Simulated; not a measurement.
## LuSi2Rh2: the effect of functional

LuSi2Rh2:

```
CELL_PARAMETERS angstrom
-2.00250 2.00250 4.91500
2.00250 -2.00250 4.91500
2.00250 2.00250 -4.91500
ATOMIC_POSITIONS crystal
Lu 0.00000 0.00000 0.00000
Rh 0.25000 0.75000 0.50000
Rh 0.75000 0.25000 0.50000
Si 0.63800 0.63800 0.00000
Si 0.36200 0.36200 0.00000
```

Alike in all runs:

| Quantity | Value |
| --- | --- |
| Program | unnamed code |
| Task | band structure |
| Potentials or basis | built-in PAW |
| k mesh | 9 × 9 × 9 |
| Occupations | fermi-dirac, width 0.05 eV |
| Spin | no spin polarisation |

```csv
functional,cutoff,pressure (GPa),largest force (eV/Å)
LDA,420 eV (not typed: the program's choice for these potentials),2.1,2.95
PBEsol,420 eV (not typed: the program's choice for these potentials),?,?
r2SCAN,500 eV (not typed: the program's choice for these potentials),8.7,3.26
```

Question: What does the run with functional PBEsol give?

Answer: Pressure 6.3 GPa; largest force 3.19 eV/Å.

Caveats: the PAW data sets come from PBE, with cores solved anew for the run's functional, which leaves a small shift of forces and pressure; forces of over 1 eV/Å show positions far from the minimum, so gaps and moduli don't describe the material at rest.

Wall-clock times with 5 atoms in the input: PBEsol band structure, 30 s; LDA band structure, 48 s; r2SCAN band structure, 89 s. They ran on one thread of Intel Xeon at 2.3 GHz. Each time covers all that its run computed. The hosts were shared, so the times are rough. The program was a development build.
